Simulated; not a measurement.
This run on YSe needs a look.

The input input.yaml:

```yaml
crystal:
  lattice:
    - [0.0, 3.0716852593, 3.0716852593]
    - [3.0716852593, 0.0, 3.0716852593]
    - [3.0716852593, 3.0716852593, 0.0]
  atoms:
    - { symbol: "Y", position: [0.5, 0.5, 0.5] }
    - { symbol: Se, position: [0.0, 0.0, 0.0] }
hamiltonian:
  xc: { exchange: rpw86, correlation: pbe }
  pseudopotentials: { kind: nc, accuracy: stringent }
  dispersion: rvv10
kpoints:
  mp_grid: { grid: [8, 8, 8] }
scf:
  occupations: { method: fermi_dirac, width: 0.3 }
  n_extra_bands: 0
  max_iter: 100
output:
  forces: true
  stress: true
  eigenvalues: true
```

Potentials or basis: PseudoDojo stringent.

Command:

```sh
$ dft run input.yaml --threads 1 --pin off --max-ram 2560MiB --backend cpu --events-out ev --progress --plain --runs-dir out
```

Output:

```text
Error: inconsistent input (scf.n_extra_bands, scf.occupations.method): n_bands = 18 leaves no empty band above the 18 bands per channel that the deck's 35 electrons occupy, and the occupations search for the Fermi level (a smearing at a finite width, or tetrahedra): a level found among occupied bands alone can fill a metal as an insulator; raise scf.n_extra_bands until at least 19 bands are solved (omitted, it auto-derives to 24) (see scf.n_extra_bands in the input reference)
```

Q: How did it end, and where is the flaw?

A: The program refused the input. The input holds a flaw that was put in on purpose: too few bands (scf.n_extra_bands = 0; scf.occupations = method fermi_dirac, width 0.3).

Timing: the run behind this (2 atoms in its input) lasted 0.04 s of wall time on one thread of Arm Neoverse V1, with a peak memory of 0.069 GiB. The host was shared with other jobs. The program was a development build.
